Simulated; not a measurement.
**LaCoO3**

**What was measured.** A cell as deposited of monoclinic LaCoO3 (space group C2/c), temperature not stated, from the Crystallography Open Database (2004), has axes, shortest first, 5.361, 5.432, 9.245 Å and 11.11 Å³/atom.

Computed with an electronic-structure code (plane waves, PAW, 420 eV cutoff): PBE, scalar-relativistic, collinear spin, Γ-centred 6×6×6 mesh, 0.05 eV Gaussian smearing; PAW files: the program's generated set soft_2.

```xyz
10
Lattice="4.6572 -2.7461 0.0056 4.6572 2.7461 0.0056 -3.0444 0.0000 4.4690" Properties=species:S:1:pos:R:3 pbc="T T T"
La    3.8961   -1.3708    1.1229
La    2.3739    1.3708    3.3574
Co    2.3286    1.3730    0.0028
Co    0.8064   -1.3730    2.2373
O     3.8961    1.0591    1.1229
O     2.3739   -1.0591    3.3574
O    -0.0397    0.1662    3.0923
O     4.7876    0.1662    3.6225
O     6.3097   -0.1662    1.3880
O     1.4825   -0.1662    0.8578
```

The chain of runs began from a cell as deposited in COD, expanded in volume.

Magnetic state: ferromagnetic, site spin moments Co 1.24 μB.

The geometry was relaxed with PBE and stays fixed; the gap of the first row includes a band path, the others are on their meshes. A negative pressure means that the level wants a smaller cell.

```tsv
level	k-mesh	gap (eV)	P (GPa)	largest spin moment (μB)	f electrons (Löwdin)
PBE	6×6×6	metal	0.0	1.24	0.30
LDA	6×6×6	metal	-13.7	1.21	0.30
```

(1) Give the gap, the largest spin moment and the pressure for PBEsol (6×6×6).

Answer:

(1) Gap zero (metallic), pressure -7.9 GPa, largest spin moment 1.24 μB.

**Why the levels differ.**

The pressures rise from LDA over PBEsol to PBE. The gradient terms favour an uneven density and so weaken the binding; PBEsol's are smaller than PBE's, and LDA has none.

**Against experiment.** PBE gives 5.407, 5.492, 9.314 Å and 11.44 Å³/atom, +3.0 % in volume (+1.0 % in length) from the database's cell. PBE usually overestimates volumes by a few per cent.

No row holds spin–orbit coupling, which matters for elements this heavy.

The run wasn't fully tested for a lower electronic state. Compounds of this kind are often insulators, Mott or charge-transfer ones with an open 3d shell, so the metal found may come from the functional, which lacks a U or exact exchange, or from the structure. Only parallel moments were tried, so the real magnetic order may be another.

Pressures are a third of the stress tensor's trace.

Time and hardware: 3 of the runs behind this (inputs of 10 atoms) took 18 to 77 s of wall time each, on 4 threads of Intel Xeon Platinum 8259CL (Skylake/Cascade Lake). Of these: PBEsol single point, 18 s; LDA single point, 21 s. Launch command: `dft run input.yaml --threads 4 --pin off --max-ram 8192MiB --backend cpu --events-out ev --progress --plain --runs-dir out`. The times give a sense of scale, and aren't a controlled comparison. The hosts were shared, and the program was a development build.
